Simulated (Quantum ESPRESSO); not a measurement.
**Sn2Pt under changes of volume**

One of the cells (22.102 Å³/atom); the others are scaled copies at fixed shape and fractional positions:

```
Pt Sn
1.0
     0.00000    3.21250    3.21250
     3.21250    0.00000    3.21250
     3.21250    3.21250    0.00000
Pt Sn
1 2
Direct
  0.00000 0.00000 0.00000
  0.75000 0.75000 0.75000
  0.25000 0.25000 0.25000
```

| Quantity | Value |
| --- | --- |
| Program | Quantum ESPRESSO 7.5 |
| Functional | LDA |
| Potentials or basis | GBRV 1.5 LDA |
| Cutoff | 925 eV |
| Density cutoff | 7401 eV |
| k mesh | 7 × 7 × 7 |
| Occupations | fermi-dirac, width 0.05 eV |
| Spin | no spin polarisation |

```csv
volume (Å³/atom),energy over the lowest point (meV/atom),pressure (GPa)
20.776,?,?
21.218,8.11,3.9
21.660,0.47,1.2
22.102,0.00,-1.3
22.544,5.81,-3.4
22.986,17.18,-5.2
23.428,33.44,-6.9
```

Question: What does the run at 20.776 Å³/atom give?

Answer: Energy over the lowest point 23.74 meV/atom; pressure 6.9 GPa.

Worked out: A Birch-Murnaghan fit of order 3 (a polynomial in V^(-2/3)) to the other rows has its minimum at 21.91 Å³/atom with B0 = V·E''(V) = 119 GPa and B' = 5.3. It gives 23.86 meV/atom at 20.776 Å³/atom, against the run's 23.74, and -dE/dV = 7.3 GPa, against 6.9.

Energies are extrapolated to zero smearing.

Run times: 7 timed runs behind this (LDA single point; inputs of 3 atoms) took 20 to 24 s of wall time each (median 22 s), on 2 MPI ranks of AMD EPYC 9R45 (Zen 5). Launch command: `OMP_NUM_THREADS=1 mpirun -n 2 pw.x -nk 2 -in pw.in > pw.out`. The hosts were shared with other jobs, which can slow a run.
